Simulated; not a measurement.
# BN: B interstitial

Theory: DFT PBE+D3(BJ), scalar-relativistic, plane waves, PAW. Settings: 420 eV cutoff, 2×2×2 k-mesh, shifted by half a step, Gaussian smearing of 0.01 eV, collinear spin in charge 0, +2 alone.

Host crystal, relaxed:

```cif
data_structure
_symmetry_space_group_name_H-M 'P 1'
_symmetry_Int_Tables_number 1
_cell_length_a 3.9820
_cell_length_b 2.5052
_cell_length_c 3.5671
_cell_angle_alpha 79.867
_cell_angle_beta 38.267
_cell_angle_gamma 61.866
_cell_volume 18.16
loop_
_atom_site_label
_atom_site_type_symbol
_atom_site_fract_x
_atom_site_fract_y
_atom_site_fract_z
_atom_site_occupancy
B1 B 0.00011 0.00011 0.99989 1
N1 N 0.66659 0.66659 0.33341 1
```

Supercell of 24 atoms, rows in host cell vectors: 3 -1 -2; -2 0 3; 0 -2 -1. Atoms relax at the host's cell from a start displaced at random by 0.06 Å near the defect, so other minima may exist. The cell is small, so energies carry finite-size errors of tenths of an eV. The host's Kohn–Sham gap is 3.54 eV. Atoms are taken from and returned to the elements' standard states. Charged cells are corrected for image charges with the computed static dielectric tensor (mean 5.4) and aligned with the host's potential at far atoms (alignment terms reach 0.43 eV; the program doubts the alignment in some charges, where it is up to 0.43 eV). No band-filling term is added, and the Fermi level counts from the host's valence band top.

Defect: B interstitial at (0.312, 0.333, 0.188) of the host cell.

(1) What is the formation energy of the neutral defect?

(2) Does the neutral defect carry a moment, and how do its surroundings relax?

(3) Charges +3, +2, +1, 0 were computed. Which is stable where in the gap?

Results:

(1) 5.96 eV.

(2) It changes the cell's moment by 1.00 μB. The nearest neighbours before are 1 N at 1.90 Å, 1 N at 1.92 Å, 1 B at 1.93 Å, 1 B at 1.95 Å, 1 B at 2.26 Å, 1 B at 2.27 Å; after relaxation the atoms near the site are 1 N at 1.50 Å, 1 B at 1.73 Å; the largest move is 0.94 Å.

(3) Among the charges computed the stable one is +2 at the valence band top, changing to +1 at 0.36 eV, changing to 0 at 1.56 eV. In charge +3 the extra carrier would gain by moving to a band edge of the host, so it isn't bound in the gap. Without the alignment that the program doubts, the level (+2/+1) would lie at -0.06 eV, outside the gap, so these runs don't decide whether the defect changes charge there. Other sites of the defect weren't tried. Levels between neighbouring charges: (+3/+2) -0.57 eV, (+2/+1) 0.36 eV, (+1/0) 1.56 eV.

Cost: 5 runs of about 15 core-minutes in all, on Arm Neoverse V2 (shared hosts).